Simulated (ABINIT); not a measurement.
# MoPd (R-3m) in ABINIT: a series of runs

Runs on MoPd. Level: LDA. Tasks: relaxation of cell and atoms, single point.

Everything below comes from runs of ABINIT 10.8.3 (patched build). Logs are shortened: lines on timing, memory, paths and dates and some standing lists are left out, and cuts for length are marked. The log counts tension as positive stress, the text compression.

**1. The structure**

The structure is trigonal, space group R-3m (No. 166). Conventional cell: a = 2.775 Å, b = 2.775 Å, c = 13.934 Å, α = 90.00°, β = 90.00°, γ = 120.00°. Around Pd (site symmetry -3m) lie 6 Pd at 2.78 Å and 6 Mo at 2.82 Å. Mo (site symmetry -3m) has 6 Mo at 2.78 Å and 6 Pd at 2.82 Å as nearest neighbours.

The cell comes from a database or a generator and needn't be the stable form of this composition.

**2. Relaxation of cell and atoms, LDA**

Contents of run.abi:

```
# Pseudopotentials
pp_dirpath "./"
pseudos "Pd.upf, Mo.upf"

# Structure
acell 3*1.0
rprim
     2.6223124086     1.5139927750     8.7773454431
    -2.6223124086     1.5139927750     8.7773454431
     0.0000000000    -3.0279855500     8.7773454431
ntypat 2
znucl 46 42
natom 2
typat 1 2
chkprim 0
chksymtnons 0
tolsym 1.0e-6
xred
            1/2            1/2            1/2
            0.0            0.0            0.0

# Plane-wave basis
ecut 41.0
ecutsm 0.5

# k points
kptopt 1
ngkpt 8 8 8
nshiftk 1
shiftk 0.0 0.0 0.0

# Exchange and correlation
ixc 7

# Bands and occupations
nband 20
occopt 3
tsmear 0.05 eV

# SCF cycle
nstep 80
tolvrs 1.0e-12

# Output
iomode 3
prteig 0
prtebands 0
prtwf 0
prtden 0

# Relaxation
ionmov 2
optcell 2
ntime 50
tolmxf 2.0e-5
dilatmx 1.08
```

Potentials or basis: PseudoDojo NC SR LDA v0.4.1 standard.

Launch:

```
$ mpirun --bind-to none -np 4 abinit run.abi > log 2>&1
```

run.abo:

```text
.Version 10.8.3 of ABINIT
 Symmetries : space group R-3 m (#166); Bravais hR (rhombohedral)
================================================================================
 Values of the parameters that define the memory need of the present run
     intxc =       0    ionmov =       2      iscf =       7    lmnmax =       6
     lnmax =       6     mgfft =      60  mpssoang =       3    mqgrid =    3001
     natom =       2  nloc_mem =       1    nspden =       1   nspinor =       1
    nsppol =       1      nsym =      12    n1xccc =    2501    ntypat =       2
    occopt =       3   xclevel =       1
       mpw =        3321          nfft =      216000          nkpt =          65
================================================================================
================================================================================

--------------------------------------------------------------------------------
------------- Echo of variables that govern the present computation ------------
--------------------------------------------------------------------------------
 -outvars: echo values of preprocessed input variables --------
            acell      1.0000000000E+00  1.0000000000E+00  1.0000000000E+00 Bohr
              amu      1.06420000E+02  9.59400000E+01
          chkprim           0
      chksymtnons           0
          dilatmx      1.08000000E+00
             ecut      4.10000000E+01 Hartree
           ecutsm      5.00000000E-01 Hartree
           ionmov           2
                       outvar_i_n : Printing only first  50 k-points.
              ixc           7
                       outvar_i_n : Printing only first  50 k-points.
         kptrlatt        8    0    0      0    8    0      0    0    8
          kptrlen      4.19569985E+01
            natom           2
            nband          20
            ngfft          60      60      60
             nkpt          65
            nstep          80
             nsym          12
            ntime          50
           ntypat           2
                       prtocc : prtvol=0, do not print more k-points.
           occopt           3
          optcell           2
           prtden           0
        prtebands           0
           prteig           0
            prtwf           0
            rprim      2.6223124086E+00  1.5139927750E+00  8.7773454431E+00
                      -2.6223124086E+00  1.5139927750E+00  8.7773454431E+00
                       0.0000000000E+00 -3.0279855500E+00  8.7773454431E+00
          spgroup         166
           tolmxf      2.00000000E-05
           tolsym      1.00000000E-06
           tolvrs      1.00000000E-12
           tsmear      1.83746611E-03 Hartree
            typat      1  2
                       outvars : Printing only first  50 k-points.
           xangst      0.0000000000E+00  0.0000000000E+00  6.9671567663E+00
                       0.0000000000E+00  0.0000000000E+00  0.0000000000E+00
            xcart      0.0000000000E+00  0.0000000000E+00  1.3166018165E+01
                       0.0000000000E+00  0.0000000000E+00  0.0000000000E+00
             xred      5.0000000000E-01  5.0000000000E-01  5.0000000000E-01
                       0.0000000000E+00  0.0000000000E+00  0.0000000000E+00
            znucl       46.00000   42.00000

================================================================================

 chkinp: Checking input parameters for consistency.

================================================================================
== DATASET  1 ==================================================================

--- !DatasetInfo
iteration_state: {dtset: 1, }
dimensions: {natom: 2, nkpt: 65, mband: 20, nsppol: 1, nspinor: 1, nspden: 1, mpw: 3321, }
cutoff_energies: {ecut:  41.0, pawecutdg:  -1.0, }
electrons: {nelect:   3.20000000E+01, charge:   0.00000000E+00, occopt:   3.00000000E+00, tsmear:   1.83746611E-03, }
meta: {optdriver: 0, ionmov: 2, optcell: 2, iscf: 7, paral_kgb: 0, }
...

 Exchange-correlation functional for the present dataset will be:
  LDA: Perdew-Wang 92 LSD fit to Ceperley-Alder data - ixc=7
  J.P.Perdew and Y.Wang, PRB 45, 13244 (1992)

 Real(R)+Recip(G) space primitive vectors, cartesian coordinates (Bohr,Bohr^-1):
 R(1)=  2.6223124  1.5139928  8.7773454  G(1)=  0.1906714  0.1100842  0.0379766
 R(2)= -2.6223124  1.5139928  8.7773454  G(2)= -0.1906714  0.1100842  0.0379766
 R(3)=  0.0000000 -3.0279855  8.7773454  G(3)=  0.0000000 -0.2201684  0.0379766
 Unit cell volume ucvol=  2.0908490E+02 bohr^3
 Angles (23,13,12)=  3.28100756E+01  3.28100756E+01  3.28100756E+01 degrees

 getcut: wavevector=  0.0000  0.0000  0.0000  ngfft=  60  60  60
         ecut(hartree)=     47.822   => boxcut(ratio)=   2.07607

--- Pseudopotential description ------------------------------------------------
- pspini: atom type   1  psp file is ./Pd.upf
  46.00000  18.00000  180309                  znucl, zion, pspdat
12 -1012 2 -1 1222                            pspcod,pspxc,lmax,lloc,mmax
     nproj     2     2     2

- pspini: atom type   2  psp file is ./Mo.upf
  42.00000  14.00000  180309                  znucl, zion, pspdat
12 -1012 2 -1 1602                            pspcod,pspxc,lmax,lloc,mmax
     nproj     2     2     2

   1.34878570E+03                                ecore*ucvol(ha*bohr**3)
--------------------------------------------------------------------------------

================================================================================

=== [ionmov= 2] Broyden-Fletcher-Goldfarb-Shanno method (forces)
================================================================================

--- Iteration: ( 1/50) Internal Cycle: (1/1)
--------------------------------------------------------------------------------

---SELF-CONSISTENT-FIELD CONVERGENCE--------------------------------------------

--- !BeginCycle
iteration_state: {dtset: 1, itime: 1, icycle: 1, }
solver: {iscf: 7, nstep: 80, nline: 4, wfoptalg: 0, }
tolerances: {tolvrs: 1.00E-12, }
...
[... 569 lines left out ...]
  2.56441754928513E+00  1.48056716238996E+00  8.61219023265720E+00
 -2.56441754928513E+00  1.48056716238996E+00  8.61219023265720E+00
  0.00000000000000E+00 -2.96113432477993E+00  8.61219023265720E+00
 Unitary Cell Volume (ucvol) [Bohr^3]=  1.96192191266287E+02
 Angles (23,13,12)= [degrees]
  3.27098120280886E+01  3.27098120280886E+01  3.27098120281597E+01
 Lengths [Bohr]
  9.10703777816394E+00  9.10703777816394E+00  9.10703777816178E+00
 Stress tensor in cartesian coordinates (strten) [Ha/bohr^3]
 -6.67530254613857E-08  0.00000000000000E+00  0.00000000000000E+00
  0.00000000000000E+00 -6.67528168366016E-08  0.00000000000000E+00
  0.00000000000000E+00  0.00000000000000E+00 -1.27706163484398E-07
 Total energy (etotal) [Ha]= -2.05327440840085E+02

 Difference of energy with previous step (new-old):
           Absolute (Ha)=-2.04778E-08
           Relative     =-9.97323E-11

 At Broyd/MD step   6, gradients are converged :
  max grad (force/stress) = 1.2771E-05 < tolmxf= 2.0000E-05 ha/bohr (free atoms)

================================================================================

 ----iterations are completed or convergence reached----

 Mean square residual over all n,k,spin=   69.485E-15; max=  86.256E-12
 reduced coordinates (array xred) for    2 atoms
       0.500000000000      0.500000000000      0.500000000000
       0.000000000000      0.000000000000      0.000000000000
 rms dE/dt=  0.0000E+00; max dE/dt=  0.0000E+00; dE/dt below (all hartree)
    1       0.000000000000      0.000000000000      0.000000000000
    2       0.000000000000      0.000000000000      0.000000000000

 cartesian coordinates (angstrom) at end:
    1      0.00000000000000     0.00000000000000     6.83606220598773
    2      0.00000000000000     0.00000000000000     0.00000000000000

 cartesian forces (hartree/bohr) at end:
    1     -0.00000000000000    -0.00000000000000    -0.00000000000000
    2     -0.00000000000000    -0.00000000000000    -0.00000000000000
 frms,max,avg= 0.0000000E+00 0.0000000E+00   0.000E+00  0.000E+00  0.000E+00 h/b

 cartesian forces (eV/Angstrom) at end:
    1     -0.00000000000000    -0.00000000000000    -0.00000000000000
    2     -0.00000000000000    -0.00000000000000    -0.00000000000000
 frms,max,avg= 0.0000000E+00 0.0000000E+00   0.000E+00  0.000E+00  0.000E+00 e/A
 length scales=  9.107037778164  9.107037778164  9.107037778162 bohr
              =  4.819236847768  4.819236847768  4.819236847766 angstroms
 Fermi (or HOMO) energy (hartree) =   0.58188   Average Vxc (hartree)=  -0.52405
 Eigenvalues (hartree) for nkpt=  65  k points:
 kpt#   1, nband= 20, wtk=  0.00195, kpt=  0.0000  0.0000  0.0000 (reduced coord)
  -2.53701   -1.65535   -1.28587   -1.27040   -1.27040   -0.70848   -0.67342   -0.67342
   0.29476    0.36337    0.45088    0.45088    0.47930    0.48885    0.48885    0.57919
   0.57919    0.60136    0.68457    0.68457
      occupation numbers for kpt#   1
   2.00000    2.00000    2.00000    2.00000    2.00000    2.00000    2.00000    2.00000
   2.00000    2.00000    2.00000    2.00000    2.00000    2.00000    2.00000    1.62499
   1.62499    0.00005    0.00000    0.00000
 prteigrs : prtvol=0 or 1, do not print more k-points.

--- !EnergyTerms
iteration_state     : {dtset: 1, itime: 6, icycle: 1, }
comment             : Components of total free energy in Hartree
kinetic             :  6.76728243215874E+01
hartree             :  3.55210523023618E+01
xc                  : -3.08077403321735E+01
Ewald energy        : -1.61205435320295E+02
psp_core            :  6.87481848442048E+00
local_psp           : -1.32932565339102E+02
non_local_psp       :  9.55048828129749E+00
internal            : -2.05326557601903E+02
'-kT*entropy'       : -8.83238181994390E-04
total_energy        : -2.05327440840085E+02
total_energy_eV     : -5.58724429959838E+03
band_energy         : -1.28657164514422E+01
...

 Cartesian components of stress tensor (hartree/bohr^3)
  sigma(1 1)= -6.67530255E-08  sigma(3 2)=  0.00000000E+00
  sigma(2 2)= -6.67528168E-08  sigma(3 1)=  0.00000000E+00
  sigma(3 3)= -1.27706163E-07  sigma(2 1)=  0.00000000E+00

-Cartesian components of stress tensor (GPa)         [Pressure=  2.5617E-03 GPa]
- sigma(1 1)= -1.96394181E-03  sigma(3 2)=  0.00000000E+00
- sigma(2 2)= -1.96393568E-03  sigma(3 1)=  0.00000000E+00
- sigma(3 3)= -3.75724505E-03  sigma(2 1)=  0.00000000E+00

== END DATASET(S) ==============================================================
================================================================================

 -outvars: echo values of variables after computation  --------
            acell      9.1070377782E+00  9.1070377782E+00  9.1070377782E+00 Bohr
           etotal     -2.0532744084E+02
            fcart     -0.0000000000E+00 -0.0000000000E+00 -0.0000000000E+00
                      -0.0000000000E+00 -0.0000000000E+00 -0.0000000000E+00
            rprim      2.8158635242E-01  1.6257395637E-01  9.4566317198E-01
                      -2.8158635242E-01  1.6257395637E-01  9.4566317198E-01
                       0.0000000000E+00 -3.2514791274E-01  9.4566317198E-01
           strten     -6.6753025461E-08 -6.6752816837E-08 -1.2770616348E-07
                       0.0000000000E+00  0.0000000000E+00  0.0000000000E+00
           xangst      0.0000000000E+00  1.1750094465E-16  6.8360622060E+00
                       0.0000000000E+00  0.0000000000E+00  0.0000000000E+00
             xred      5.0000000000E-01  5.0000000000E-01  5.0000000000E-01
                       0.0000000000E+00  0.0000000000E+00  0.0000000000E+00
 Calculation completed.
```

Wall time 4.1 min (4 MPI ranks of AMD EPYC 9R45 (Zen 5), shared host); peak memory 0.52 GiB.

What came out:

```
Free energy                            : -5587.2443 eV
Relaxed volume                         : 14.54 Å³/atom
Relaxed cell                           : a = 4.819 Å, b = 4.819 Å, c = 4.819 Å, α = 32.71°, β = 32.71°, γ = 32.71°
Space group after relaxing (to 0.05 Å) : R-3m (No. 166)
Energy gained by relaxing              : 46.4 meV/atom
Ionic steps                            : 6
Pressure after relaxing                : 0.0 GPa
Band gap on the k mesh                 : none (metal or under the smearing width)
```

Step by step:
```
step  energy change (eV)  largest force (eV/Å)  pressure (GPa)  volume (Å³)
   1              0.0000                0.0000          -14.58        30.98
   2             -0.0844                0.0000           -4.77        29.62
   3             -0.0927                0.0000            0.53        29.01
   4             -0.0928                0.0000           -0.01        29.07
   5             -0.0928                0.0000            0.00        29.07
   6             -0.0928                0.0000            0.00        29.07
```

Final structure:
```
Pd Mo
1.0
     1.35703    0.78348    4.55737
    -1.35703    0.78348    4.55737
     0.00000   -1.56696    4.55737
Pd Mo
1 1
Direct
  0.50000 0.50000 0.50000
  0.00000 0.00000 0.00000
```

**3. Single point, LDA (cell relaxed)**

Contents of run.abi:

```
# Pseudopotentials
pp_dirpath "./"
pseudos "Pd.upf, Mo.upf"

# Structure
acell 4.8192368546 4.8192368546 4.8192368528 Angstrom
rprim
     0.2815863530     0.1625739559     0.9456631719
    -0.2815863530     0.1625739559     0.9456631719
     0.0000000000    -0.3251479120     0.9456631722
ntypat 2
znucl 46 42
natom 2
typat 1 2
xred
     0.5000000000     0.5000000000     0.5000000000
     0.0000000000     0.0000000000     0.0000000000
chkprim 0
chksymtnons 0
tolsym 1.0e-6

# Plane-wave basis
ecut 1115.666836 eV

# k points
kptopt 1
ngkpt 8 8 8
nshiftk 1
shiftk 0.0 0.0 0.0

# Exchange and correlation
ixc 7

# Bands and occupations
nband 20
occopt 3
tsmear 0.00183747

# SCF cycle
nstep 100
tolvrs 1.0e-10

# Output
iomode 3
prtwf 0
prtden 0
prteig 0
prtebands 0
enunit 2
```

Potentials or basis: PseudoDojo NC SR LDA v0.4.1 standard.

Launch:

```
$ mpirun --bind-to none -np 4 abinit run.abi > log 2>&1
```

run.abo:

```text
.Version 10.8.3 of ABINIT
 Symmetries : space group R-3 m (#166); Bravais hR (rhombohedral)
================================================================================
 Values of the parameters that define the memory need of the present run
     intxc =       0    ionmov =       0      iscf =       7    lmnmax =       6
     lnmax =       6     mgfft =      54  mpssoang =       3    mqgrid =    3001
     natom =       2  nloc_mem =       1    nspden =       1   nspinor =       1
    nsppol =       1      nsym =      12    n1xccc =    2501    ntypat =       2
    occopt =       3   xclevel =       1
       mpw =        2494          nfft =      157464          nkpt =          65
================================================================================
================================================================================

--------------------------------------------------------------------------------
------------- Echo of variables that govern the present computation ------------
--------------------------------------------------------------------------------
 -outvars: echo values of preprocessed input variables --------
            acell      9.1070377911E+00  9.1070377911E+00  9.1070377877E+00 Bohr
              amu      1.06420000E+02  9.59400000E+01
          chkprim           0
      chksymtnons           0
             ecut      4.10000000E+01 Hartree
           enunit           2
                       outvar_i_n : Printing only first  50 k-points.
              ixc           7
                       outvar_i_n : Printing only first  50 k-points.
         kptrlatt        8    0    0      0    8    0      0    0    8
          kptrlen      4.10306808E+01
            natom           2
            nband          20
            ngfft          54      54      54
             nkpt          65
            nstep         100
             nsym          12
           ntypat           2
                       prtocc : prtvol=0, do not print more k-points.
           occopt           3
           prtden           0
        prtebands           0
           prteig           0
            prtwf           0
            rprim      2.8158635300E-01  1.6257395590E-01  9.4566317190E-01
                      -2.8158635300E-01  1.6257395590E-01  9.4566317190E-01
                       0.0000000000E+00 -3.2514791200E-01  9.4566317220E-01
[... 141 lines left out ...]
    2     -0.00000000000000    -0.00000000000000    -0.00000000000000
 frms,max,avg= 0.0000000E+00 0.0000000E+00   0.000E+00  0.000E+00  0.000E+00 e/A
 length scales=  9.107037791075  9.107037791075  9.107037787674 bohr
              =  4.819236854600  4.819236854600  4.819236852800 angstroms
 Fermi (or HOMO) energy (hartree) =   0.58188   Average Vxc (hartree)=  -0.52405
 Eigenvalues (hartree) for nkpt=  65  k points:
 kpt#   1, nband= 20, wtk=  0.00195, kpt=  0.0000  0.0000  0.0000 (reduced coord)
  -2.53700   -1.65535   -1.28587   -1.27040   -1.27040   -0.70848   -0.67342   -0.67342
   0.29476    0.36337    0.45088    0.45088    0.47930    0.48885    0.48885    0.57919
   0.57919    0.60136    0.68457    0.68457
      occupation numbers for kpt#   1
   2.00000    2.00000    2.00000    2.00000    2.00000    2.00000    2.00000    2.00000
   2.00000    2.00000    2.00000    2.00000    2.00000    2.00000    2.00000    1.62498
   1.62498    0.00005    0.00000    0.00000
 prteigrs : prtvol=0 or 1, do not print more k-points.

 Fermi (or HOMO) energy (eV) =  15.83375   Average Vxc (eV)= -14.26000
 Eigenvalues (   eV  ) for nkpt=  65  k points:
 kpt#   1, nband= 20, wtk=  0.00195, kpt=  0.0000  0.0000  0.0000 (reduced coord)
 -69.03541  -45.04430  -34.99028  -34.56932  -34.56932  -19.27885  -18.32480  -18.32480
   8.02078    9.88789   12.26899   12.26899   13.04243   13.30218   13.30218   15.76044
  15.76044   16.36375   18.62805   18.62805
 prteigrs : prtvol=0 or 1, do not print more k-points.

--- !EnergyTerms
iteration_state     : {dtset: 1, }
comment             : Components of total free energy in Hartree
kinetic             :  6.76728359350826E+01
hartree             :  3.55210572683705E+01
xc                  : -3.08077415571217E+01
Ewald energy        : -1.61205435131664E+02
psp_core            :  6.87481846038059E+00
local_psp           : -1.32932586941251E+02
non_local_psp       :  9.55049276196701E+00
internal            : -2.05326559204237E+02
'-kT*entropy'       : -8.83242131846127E-04
total_energy        : -2.05327442446369E+02
total_energy_eV     : -5.58724434330757E+03
band_energy         : -1.28657123406936E+01
...

 Cartesian components of stress tensor (hartree/bohr^3)
  sigma(1 1)=  7.51776642E-07  sigma(3 2)= -2.85261252E-12
  sigma(2 2)=  7.52112241E-07  sigma(3 1)=  0.00000000E+00
  sigma(3 3)=  6.51117379E-07  sigma(2 1)=  0.00000000E+00

-Cartesian components of stress tensor (GPa)         [Pressure= -2.1134E-02 GPa]
- sigma(1 1)=  2.21180324E-02  sigma(3 2)= -8.39267580E-08
- sigma(2 2)=  2.21279061E-02  sigma(3 1)=  0.00000000E+00
- sigma(3 3)=  1.91565347E-02  sigma(2 1)=  0.00000000E+00

== END DATASET(S) ==============================================================
================================================================================

 -outvars: echo values of variables after computation  --------
            acell      9.1070377911E+00  9.1070377911E+00  9.1070377877E+00 Bohr
           etotal     -2.0532744245E+02
            fcart     -0.0000000000E+00 -0.0000000000E+00 -0.0000000000E+00
                      -0.0000000000E+00 -0.0000000000E+00 -0.0000000000E+00
            rprim      2.8158635300E-01  1.6257395590E-01  9.4566317190E-01
                      -2.8158635300E-01  1.6257395590E-01  9.4566317190E-01
                       0.0000000000E+00 -3.2514791200E-01  9.4566317220E-01
           strten      7.5177664170E-07  7.5211224072E-07  6.5111737940E-07
                      -2.8526125239E-12  0.0000000000E+00  0.0000000000E+00
           xangst      4.2170573258E-17 -1.8929040982E-10  6.8360622150E+00
                       0.0000000000E+00  0.0000000000E+00  0.0000000000E+00
             xred      5.0000000000E-01  5.0000000000E-01  5.0000000000E-01
                       0.0000000000E+00  0.0000000000E+00  0.0000000000E+00
 Calculation completed.
```

Wall time 33 s (4 MPI ranks of AMD EPYC 9R45 (Zen 5), shared host); peak memory 0.4 GiB.

What came out:

* Free energy: -5587.2443 eV
* Pressure: 0.0 GPa
* Band gap on the k mesh: none (metal or under the smearing width)
* Valence electrons inside the program's atomic spheres: Pd 15.25; Mo 10.54
